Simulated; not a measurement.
# SnPt (P6_3/mmc): a series of runs, part 2 of 2

The steps go on from the part before.

### Step 6. Band structure, r2SCAN

Input file input.yaml:

```yaml
crystal:
  lattice:
    - [4.1014, 0.0, 0.0]
    - [-2.0507, 3.5519165911, 0.0]
    - [0.0, 0.0, 5.4405]
  atoms:
    - { symbol: Pt, position: [0.0, 0.0, 0.5] }
    - { symbol: Pt, position: [0.0, 0.0, 0.0] }
    - { symbol: Sn, position: [0.6666666667, 0.3333333333, 0.75] }
    - { symbol: Sn, position: [0.3333333333, 0.6666666667, 0.25] }
kpoints:
  mp_grid: { grid: [8, 8, 5] }
  band_path:
    path:
      - [0.0, 0.0, 0.0]
      - [0.5, 0.0, 0.0]
      - [0.3333333333, 0.3333333333, 0.0]
      - [0.0, 0.0, 0.0]
      - [0.0, 0.0, 0.5]
      - [0.5, 0.0, 0.5]
      - [0.3333333333, 0.3333333333, 0.5]
      - [0.0, 0.0, 0.5]
    npoints: 6
scf:
  occupations: { method: fermi_dirac, width: 0.05 }
hamiltonian:
  xc: r2scan
  pseudopotentials: { kind: all_electron, lapw: { basis_error: 0.002 } }
output:
  forces: true
  stress: true
  eigenvalues: true
```

Potentials or basis: all-electron LAPW, scalar-relativistic.

Started as:

```
$ dft run input.yaml --threads 2 --pin off --max-ram 8192MiB --backend cpu --events-out ev --progress --plain --runs-dir out
```

Log:

```text
Warning: RAYON_NUM_THREADS=2 ignored (pool sized by the plan → 2); use --threads N
LAPW: plane waves up to 8.299 Å⁻¹, error target 2.0e-3 eV per atom; small_component_spin mean_spin; Sn in spheres of 1.360 Å, 22 of its electrons in bands, Dirac shells []; Pt in spheres of 1.360 Å, 42 of its electrons in bands, Dirac shells [] (how accurate: hamiltonian.pseudopotentials.lapw.basis_error, Limitations)
Engine: dft, aarch64-unknown-linux-gnu
Pseudopotentials: kind: all_electron
Pseudopotential: Pt, LAPW, valence charge 42, lapw/all_electron/scalar/gaussian/Pt, Koelling and Harmon's equation, gaussian nucleus
Pseudopotential: Sn, LAPW, valence charge 22, lapw/all_electron/scalar/gaussian/Sn, Koelling and Harmon's equation, gaussian nucleus
Functional definition: r2SCAN
  parameter k0 = 0.174
  parameter k1 = 0.065
[... 45 lines left out ...]
--- Forces (eV/Å), atoms counted from 1 ---
  atom   1  Pt    -0.00000000     0.00000000     0.00000000
  atom   2  Pt    -0.00000000     0.00000000    -0.00000000
  atom   3  Sn    -0.00000000     0.00000000    -0.00000000
  atom   4  Sn     0.00000000     0.00000000     0.00000000
  max |Σ_I F_I| component: 5.26e-31 eV/Å
--- Stress (GPa, compression-positive) ---
        3.667912       0.000000       0.000000
        0.000000       3.667912       0.000000
        0.000000       0.000000       3.728894
  P = ⅓ Tr σ = 3.6882 GPa (36.882 kbar)
--- Band table (eV; the first three rows and the last of 30) ---
  k-point 0: bands = ["-287.6177", "-287.6177", "-287.6177", "-287.6177", "-287.6085", "-287.6085", "-287.5752", "-287.5752", "-287.5752", "-287.5752", "-112.6173", "-112.6172", "-80.3340", "-80.3169", "-67.3899", "-67.3890", "-67.3653", "-67.3653", "-67.3650", "-67.3650", "-47.5392", "-47.5372", "-47.5120", "-47.5120", "-47.5116", "-47.5116", "-47.5106", "-47.5106", "-47.4909", "-47.4905", "-47.4905", "-47.4900", "-47.4900", "-47.4892", "-34.2219", "-33.9504", "-33.9504", "-33.9168", "-33.9168", "-33.8833", "-1.8952", "-1.8952", "-1.8403", "-1.8403", "-1.8316", "-1.8199", "-1.8199", "-1.8146", "-1.7902", "-1.7902", "8.5827", "13.9068", "13.9390", "14.5261", "14.7910", "14.7910", "16.0088", "16.0088", "16.9990", "16.9990", "18.3757", "18.3757", "21.8127", "22.3356", "22.3356", "24.6961", "25.6461", "26.1339", "26.1339", "26.8872", "27.5697", "27.5697", "29.7790", "29.7790", "29.9186", "31.7574", "32.4594"]
  k-point 1: bands = ["-287.6177", "-287.6177", "-287.6177", "-287.6177", "-287.6085", "-287.6085", "-287.5752", "-287.5752", "-287.5752", "-287.5752", "-112.6173", "-112.6172", "-80.3324", "-80.3186", "-67.3898", "-67.3891", "-67.3652", "-67.3652", "-67.3650", "-67.3650", "-47.5390", "-47.5374", "-47.5119", "-47.5119", "-47.5116", "-47.5116", "-47.5108", "-47.5108", "-47.4907", "-47.4905", "-47.4905", "-47.4900", "-47.4900", "-47.4894", "-34.1901", "-33.9472", "-33.9472", "-33.9200", "-33.9200", "-33.9162", "-1.8876", "-1.8876", "-1.8419", "-1.8419", "-1.8296", "-1.8195", "-1.8195", "-1.8159", "-1.7969", "-1.7969", "8.8305", "12.1876", "14.8256", "14.9730", "14.9730", "15.6032", "16.1482", "16.1482", "16.7723", "16.7723", "17.9351", "17.9351", "21.2377", "22.9498", "22.9498", "24.4811", "25.2772", "25.9641", "25.9641", "27.3907", "27.6560", "27.6560", "29.1964", "29.2586", "29.2586", "30.4675", "32.9561"]
  k-point 2: bands = ["-287.6177", "-287.6177", "-287.6177", "-287.6177", "-287.6085", "-287.6085", "-287.5752", "-287.5752", "-287.5752", "-287.5752", "-112.6172", "-112.6172", "-80.3281", "-80.3228", "-67.3896", "-67.3894", "-67.3652", "-67.3652", "-67.3651", "-67.3651", "-47.5385", "-47.5378", "-47.5116", "-47.5116", "-47.5115", "-47.5115", "-47.5111", "-47.5111", "-47.4903", "-47.4903", "-47.4903", "-47.4902", "-47.4902", "-47.4898", "-34.1063", "-34.0017", "-33.9388", "-33.9388", "-33.9284", "-33.9284", "-1.8687", "-1.8687", "-1.8501", "-1.8501", "-1.8248", "-1.8195", "-1.8175", "-1.8175", "-1.8101", "-1.8101", "9.5521", "10.6943", "15.4818", "15.4818", "15.6114", "16.1769", "16.1769", "16.2929", "16.5490", "16.5490", "17.1723", "17.1723", "21.1356", "22.6055", "24.1901", "24.1901", "25.3316", "25.3316", "26.4870", "27.8309", "27.9079", "27.9079", "28.2770", "28.4202", "28.4202", "28.4277", "34.8712"]
  k-point 29: bands = ["-287.6177", "-287.6177", "-287.6177", "-287.6177", "-287.6085", "-287.6085", "-287.5752", "-287.5752", "-287.5752", "-287.5752", "-112.6172", "-112.6172", "-80.3281", "-80.3228", "-67.3895", "-67.3895", "-67.3652", "-67.3652", "-67.3652", "-67.3651", "-47.5385", "-47.5378", "-47.5116", "-47.5116", "-47.5115", "-47.5115", "-47.5111", "-47.5111", "-47.4903", "-47.4903", "-47.4903", "-47.4902", "-47.4902", "-47.4898", "-34.1059", "-34.0015", "-33.9413", "-33.9405", "-33.9307", "-33.9300", "-1.8724", "-1.8621", "-1.8621", "-1.8323", "-1.8248", "-1.8173", "-1.8094", "-1.8080", "-1.7867", "-1.7861", "12.0229", "12.0769", "14.2760", "14.9017", "15.1547", "15.7636", "16.1879", "16.4158", "16.6719", "17.0245", "17.0828", "17.3186", "18.4526", "18.8968", "19.4347", "20.2378", "26.0764", "26.4547", "27.8655", "28.1738", "29.2045", "30.2711", "30.5554", "30.9653", "31.8441", "32.2692", "33.2326"]
```

Run time: 35 s. Hardware: 2 threads of Arm Neoverse V2, shared host; peak memory 0.77 GiB.

What came out:

| Quantity | Value |
| --- | --- |
| Free energy | -1338258.3993 eV |
| Pressure | 3.7 GPa |
| Band gap along the path | none (metal or under the smearing width) |

Levels at the corners of the path, in eV from the Fermi level:
```
point  band 61  band 62  band 63  band 64  band 65  band 66  band 67  band 68
    Γ    -2.16    -2.16     1.28     1.80     1.80     4.16     5.11     5.60
    M    -2.32    -2.13    -2.10    -1.96    -1.60     1.25     2.80     5.54
    K    -2.61    -2.24    -2.24    -1.06     0.56     0.56     2.67     2.67
    Γ    -2.16    -2.16     1.28     1.80     1.80     4.16     5.11     5.60
    A    -3.70    -3.70     1.21     1.21     4.28     4.28     4.28     4.28
    L    -3.22    -3.22    -2.81    -2.81     1.69     1.69     3.74     3.74
    H    -3.56    -3.56    -1.54    -1.54    -1.21    -1.21     6.70     6.70
    A    -3.70    -3.70     1.21     1.21     4.28     4.28     4.28     4.28
```

Caveat: spin-orbit coupling is left out, which moves the levels of the heavy elements.

### Step 7. Overview

```csv
level,potentials or basis,spin,k mesh,pressure (GPa)
PBEsol,"all-electron LAPW, scalar-relativistic",off,6 × 6 × 4,1.5
PBEsol,"all-electron LAPW, relativistic spinors","SOC, no magnetisation",6 × 6 × 4,1.1
PBEsol,"all-electron LAPW, scalar-relativistic",off,8 × 8 × 5,1.6
LDA,"all-electron LAPW, scalar-relativistic",off,8 × 8 × 5,-1.7
r2SCAN,"all-electron LAPW, scalar-relativistic",off,8 × 8 × 5,3.7
```

Alike in all rows: task band structure; cell as given; cutoff (eV) 262; smearing fermi-dirac 0.05 eV; basis error allowed 0.002 eV/atom.

Caveats: spin-orbit coupling is left out, which moves the levels of the heavy elements (some runs); the k mesh is thin for a metal, which can move the energy by tens of meV per atom (some runs).

Compare energies only between runs with the same functional and basis.
